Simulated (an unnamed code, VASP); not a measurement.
## AgI: VASP beside the unnamed code

Contents of INCAR:

```
ALGO     = Fast           # electronic algorithm
EDIFF    = 1E-7           # SCF threshold, eV
ENCUT    = 520            # plane-wave cutoff, eV
GGA      = PE             # functional
ISIF     = 2              # what is computed and relaxed
ISMEAR   = -1             # smearing method
LASPH    = True           # aspherical terms in the spheres
LCHARG   = True           # write CHGCAR
LELF     = True           # ELF
LREAL    = False          # projectors in reciprocal space
LVHAR    = True         
LWAVE    = False          # write WAVECAR
NBANDS   = 16             # bands
NELM     = 60             # most SCF steps
PREC     = Accurate       # precision mode
SIGMA    = 0.01           # smearing width, eV
```

File KPOINTS:

```
k-points
0
Gamma
  8 8 8
```

Contents of POSCAR:

```
AgI
1.0
    0.0000000000      3.0585713849      3.0585713849
    3.0585713849      0.0000000000      3.0585713849
    3.0585713849      3.0585713849      0.0000000000
Ag I
1 1
Direct
    0.0000000000      0.0000000000      0.0000000000
    0.5000000000      0.5000000000      0.5000000000
```

Input for the unnamed code:

```yaml
crystal:
  lattice:
    - [0.0, 3.0585713849, 3.0585713849]
    - [3.0585713849, 0.0, 3.0585713849]
    - [3.0585713849, 3.0585713849, 0.0]
  atoms:
    - { symbol: Ag, position: [0.0, 0.0, 0.0] }
    - { symbol: I, position: [0.5, 0.5, 0.5] }
kpoints:
  mp_grid: { grid: [8, 8, 8] }
scf:
  occupations: { method: fermi_dirac, width: 0.01 }
hamiltonian:
  xc: pbe
  pseudopotentials: { kind: all_electron, lapw: { basis_error: 0.00025 } }
output:
  forces: true
  stress: true
  eigenvalues: true
```

Change from the starting cell: volume scaled by 1.025.

Alike in both runs: task single point; functional PBE; k mesh 8 × 8 × 8; occupations fermi-dirac, width 0.01 eV; no spin polarisation.

|  | VASP | unnamed code |
| --- | --- | --- |
| version | VASP 6.6.1 | unnamed code |
| potentials or method | VASP PAW PBE potentials, release 64 (Ag, I) | all-electron LAPW, scalar-relativistic |
| plane-wave cutoff (eV) | 520 | see its input |

```tsv
	VASP	unnamed code	unnamed code less VASP
gap on the k mesh at the Fermi level (eV)	0.67	0.67	0.000
pressure (GPa)	0.7	0.7	+0.06
```

The unnamed code ran all-electron here, so the differences hold the error of VASP's frozen core and of both bases.

Caveats: spin-orbit coupling is left out, which moves the levels of the heavy elements. A k mesh can miss the band edges.
